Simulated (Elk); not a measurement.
**EuS: equation of state with PBE**

**Measured values to compare with.**

“Crystal-field mediated electronic transitions of EuS up to 35 GPa”, 2022, pmc:8786971 quotes, for a bulk crystal of EuS: bulk modulus 61.5 ± 0.5 GPa.

The system is EuS.

```xyz
2
Lattice="0.0000 2.9785 2.9785 2.9785 0.0000 2.9785 2.9785 2.9785 0.0000" Properties=species:S:1:pos:R:3 pbc="T T T"
Eu    0.0000    0.0000    0.0000
S     2.9785    2.9785    2.9785
```

* Program: Elk 11.2.3 (patched build)
* Task: equation of state
* Functional: PBE
* Potentials or basis: APW+lo converged
* rgkmax: 10
* k mesh: 8 × 8 × 8
* Occupations: fermi-dirac, width 0.05 eV
* Spin: collinear spin, ferromagnetic start
* Seed fields in the spheres: [7.0, 0.0] a.u.

The equilibrium volume is 24.97 Å³/atom and the bulk modulus is 52 GPa. The pressure derivative of the bulk modulus is 4.5.

Energy against volume, from the lowest point:
| volume (Å³/atom) | energy (meV/atom) |
| --- | --- |
| 24.838 | 0.00 |
| 25.367 | 0.91 |
| 25.895 | 5.19 |
| 26.424 | 12.44 |
| 26.952 | 22.38 |
| 27.481 | 34.64 |
| 28.009 | 49.05 |

All runs of the series together: 9.1 min on 4 threads of Arm Neoverse V2 (shared host).

Measured bulk modulus of EuS: 61.5 GPa (quoted in “Crystal-field mediated electronic transitions of EuS up to 35 GPa”, 2022, pmc:8786971). This calculation gives 52 GPa (-14.8 %). The fit is for a static lattice scaled at fixed shape and fixed fractional positions.

Caveat: no other magnetic states were tried; without U or exact exchange the f levels are misplaced, which can close gaps and shift moments and volumes. The state reached can hang on the start; a lower one may exist.
